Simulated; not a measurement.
# SnS2 (P6_3mc) at 2 levels of theory

One geometry, relaxed with PBE; plane waves with PAW potentials, scalar-relativistic. No spin polarisation. Gaps are the least over mesh and band path; pressure is positive in compression.

```yaml
crystal:
  lattice:
    - [3.70248, 0.00000, 0.00000]
    - [-1.85124, 3.20644, 0.00000]
    - [0.00000, 0.00000, 13.97135]
  atoms:
    - { symbol: Sn, position: [0.33333, 0.66667, 0.62500] }
    - { symbol: Sn, position: [0.66667, 0.33333, 0.12500] }
    - { symbol: S, position: [0.66667, 0.33333, 0.73079] }
    - { symbol: S, position: [0.33333, 0.66667, 0.23079] }
    - { symbol: S, position: [0.00000, 0.00000, 0.01921] }
    - { symbol: S, position: [0.00000, 0.00000, 0.51921] }
```

```json
{"level": "PBE", "cutoff (eV)": "420", "k mesh": "12×12×2", "gap (eV)": "1.50", "pressure (GPa)": "0.0"}
```

Task: What comes out on the same cell with r2SCAN?

Result:
| level | cutoff (eV) | k mesh | gap (eV) | pressure (GPa) |
| --- | --- | --- | --- | --- |
| r2SCAN | 500 | 12×12×2 | 1.82 | -1.9 |

The cell holds layers, chains or molecules and no dispersion correction was added, so their binding is poorly described.

It was relaxed from a Materials Project cell.

Wall times with 6 atoms in the input, where recorded: PBE cell relaxation, 48 s; PBE single point, 2.3 min; r2SCAN single point, 2.7 min. They ran on one thread of Intel Xeon at 2.7 GHz. The times give a sense of scale, and aren't a controlled comparison. The hosts were shared, so the times are rough. The program was a development build.
